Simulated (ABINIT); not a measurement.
Runs of ABINIT 10.8.3 (patched build) on TiPt. Symmetry: Pm-3m, No. 221, cubic system. Conventional cell: a = 3.192 Å, b = 3.192 Å, c = 3.192 Å, α = 90.00°, β = 90.00°, γ = 90.00°. Pt (site symmetry m-3m) is surrounded by 8 Ti at 2.76 Å. Ti (site symmetry m-3m) has 8 Pt at 2.76 Å as nearest neighbours. 

```tsv
task	level	cutoff (eV)	smearing	fine-grid cutoff	gap on the mesh (eV)	pressure (GPa)
single point	PBE	435	cold (ABINIT) 0.1 eV	870.764 eV	none	-1.9
single point	PBE	435	fermi-dirac 0.1 eV	870.764 eV	none	-1.7
single point	PBE	435	gaussian 0.1 eV	870.764 eV	none	(a)
single point	PBE	435	methfessel-paxton 0.1 eV	870.764 eV	none	-1.9
band structure	BLYP	517	fermi-dirac 0.05 eV	1034.03 eV	none	5.7
band structure	PBEsol	517	fermi-dirac 0.05 eV	1034.03 eV	none	(b)
band structure	AM05	517	fermi-dirac 0.05 eV	1034.03 eV	none	-9.3
band structure	LDA	517	fermi-dirac 0.05 eV	1034.03 eV	none	-13.1
```

Alike in all rows: potentials or basis JTH PAW PBE v2.0; no spin polarisation; cell as given; k mesh 8 × 8 × 8.

Fill in the values left out.

(a) -1.8; (b) -8.6.

Caveats: the PAW data sets were made with another functional, which shifts forces and pressure a little (some runs); spin-orbit coupling is left out, which moves the levels of the heavy elements (some runs).

A k mesh can miss the band edges, and the runs leave out spin-orbit coupling on Pt.

A gap of «none» marks a metal or a gap under the smearing width.

Wall times with 2 atoms in the input: PBE single point (4 runs), 26 to 31 s each; AM05 band structure, 49 s; PBEsol band structure, 54 s; LDA band structure, 58 s; BLYP band structure, 69 s. They ran on one thread of Arm Neoverse V1 or Intel Xeon 6975P-C (Granite Rapids). Launch command: `abinit run.abi > log 2>&1`. The times give a sense of scale, and aren't a controlled comparison. The hosts were shared, so the times are rough.
